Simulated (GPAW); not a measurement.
Crystal: TiSi.

```
CELL_PARAMETERS angstrom
3.79895 0.00000 0.00000
0.00000 1.80670 2.13948
0.00000 -1.80670 2.13948
ATOMIC_POSITIONS crystal
Ti 0.00000 0.04484 0.04484
Si 0.50000 0.55666 0.55666
```

The cell comes from a database or a generator and needn't be the stable form of this composition.

Base run:

```yaml
Program: GPAW 26.7.0
Functional: PBEsol
Potentials_or_basis: PAW data sets generated in the run's folder for this functional
Cutoff: 600 eV
Basis: pw
k_mesh: 7 × 10 × 10
Occupations: fermi-dirac, width 0.05 eV
Spin: no spin polarisation
```

Its results: pressure -4.3 GPa; largest force 0.043 eV/Å.

Q: After a change of settings the same cell gave: pressure 1.1 GPa; largest force 0.053 eV/Å. Which change was it?
A. hubbard terms from none to Ti d U = 5 eV
B. functional from PBEsol to RPBE; potentials or basis from PAW data sets generated in the run's folder for this functional to the program's PAW data sets (release 1.2.1) made for this functional
C. functional from PBEsol to LDA; potentials or basis from PAW data sets generated in the run's folder for this functional to the program's PAW data sets (release 1.2.1) made for this functional
D. hubbard terms from none to Ti d U = 4 eV

A: D.

Caveats: U without spin polarisation on a metal has little footing (some runs); the U is typed as a test and isn't derived for this compound (some runs).

Runs at the PBE level aren't shown here.

Wall-clock times with 2 atoms in the input: PBEsol+U single point (6 runs), 39 to 58 s each; LDA band structure, 51 s; RPBE band structure, 53 s; PBEsol band structure, 54 s. They ran on one thread of Arm Neoverse V1. The times give a sense of scale, and aren't a controlled comparison. The hosts were shared with other jobs, which can slow a run.
